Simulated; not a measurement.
Input file:

```yaml
crystal:
  lattice:
    - [3.0995529288, 0.0227008073, 0.0029013672]
    - [-1.5301169886, 2.6956379275, 0.0028843413]
    - [0.0048139669, 0.0083054154, 5.2438911881]
  atoms:
    - { symbol: B, position: [0.6489318541, 0.2987170639, 0.4791937183] }
    - { symbol: B, position: [0.2987170639, 0.6489318541, -0.0208062817] }
    - { symbol: P, position: [0.7038721353, 0.3484789467, 0.8958062817] }
    - { symbol: P, position: [0.3484789467, 0.7038721353, 0.3958062817] }
basis:
  ecutwfc: 420
kpoints:
  mp_grid: { grid: [12, 12, 6] }
hamiltonian:
  xc: pbesol
scf:
  occupations: { method: gaussian, width: 0.02 }
output:
  forces: true
  stress: true
  eigenvalues: true
```

Launched with
```bash
dft run input.yaml --threads 1 --pin off --max-ram 1331MiB --backend cpu --events-out ev --progress --plain --runs-dir out
```

Method: DFT PBEsol, scalar-relativistic, plane waves, PAW.

From the run's log, abridged (final results; tables in files aren't shown):

```
SCF 1 converged in 6 iterations: F = -1785.054965 eV  dr2 = 3.90e-9
SCF converged after 6 iterations
Free energy (F): -1785.054965 eV
Harris-Foulkes:  -1785.054965 eV  (|F-HF|=2.92e-9)
Internal energy: -1785.054891 eV  (E = F + TS)
E sigma→0 (E₀):  -1785.054928 eV
Entropy (-TS):   -0.000074 eV (-0.018 meV/atom)
Fermi energy:    11.044706 eV
--- Per-component energies (eV) ---
  E_band       = 51.188779
  E_kinetic    = 251.658682
  E_local      = -137.464044  (includes V_loc(G=0)·N_el)
  E_nonlocal   = 93.115426
  E_hartree    = 34.563485
  E_xc         = -190.906449
  E_vxc        = -203.887697  (∫ρ·V_xc dr)
  E_paw        = -1259.975604  (= ΣΔE_a)
  E_vpaw       = -21.360494  (= ΣTr[D̂ρ^β])
  E_aug_tail   = 0.000000  (compensation charges beyond the density's cutoff)
  E_ewald      = -576.168001
  E_core_change = 0.121614  (= ΣΔE_core)
  E_smearing   = -0.000074  (= −TS)
--- Forces (eV/Å), atoms counted from 1 ---
  atom   1  B      0.12123161     6.86597845     3.43672750
  atom   2  B      5.88535006     3.53792465     3.43661065
  atom   3  P     -5.95525984    -3.49757231    -3.43665708
  atom   4  P     -0.05132643    -6.90634102    -3.43666795
--- Stress (GPa, compression-positive) ---
       25.227600      10.268842       5.675858
       10.268842      37.086177       9.832430
        5.675858       9.832427       0.270563
  P = ⅓ Tr σ = 20.8614 GPa (208.614 kbar)
--- Band table (eV; the first three rows and the last of 436) ---
  k-point 0: bands = ["-6.1158", "-3.0709", "1.0864", "6.9223", "7.5653", "9.6028", "10.4955", "11.7379", "12.2264", "12.5707", "13.2918", "13.7430"]
  k-point 1: bands = ["-5.9934", "-3.4812", "1.7372", "6.9908", "7.5173", "9.4301", "10.0198", "10.3626", "12.6586", "13.1869", "13.6689", "13.8064"]
  k-point 2: bands = ["-5.6303", "-4.2803", "3.2484", "7.0193", "7.1806", "7.9429", "9.6319", "10.0578", "12.8776", "13.2482", "13.9766", "14.2205"]
  k-point 435: bands = ["-1.9643", "-1.9642", "1.0244", "1.0244", "5.7090", "5.7090", "7.7377", "7.7378", "11.3944", "11.3944", "12.9081", "12.9082"]
```

The run converged.

The smearing is narrow for a metal on this mesh.

Run time: the PBEsol single point behind this (4 atoms in its input) took 45 s of wall time on one thread (processor not recorded). The program was a development build.
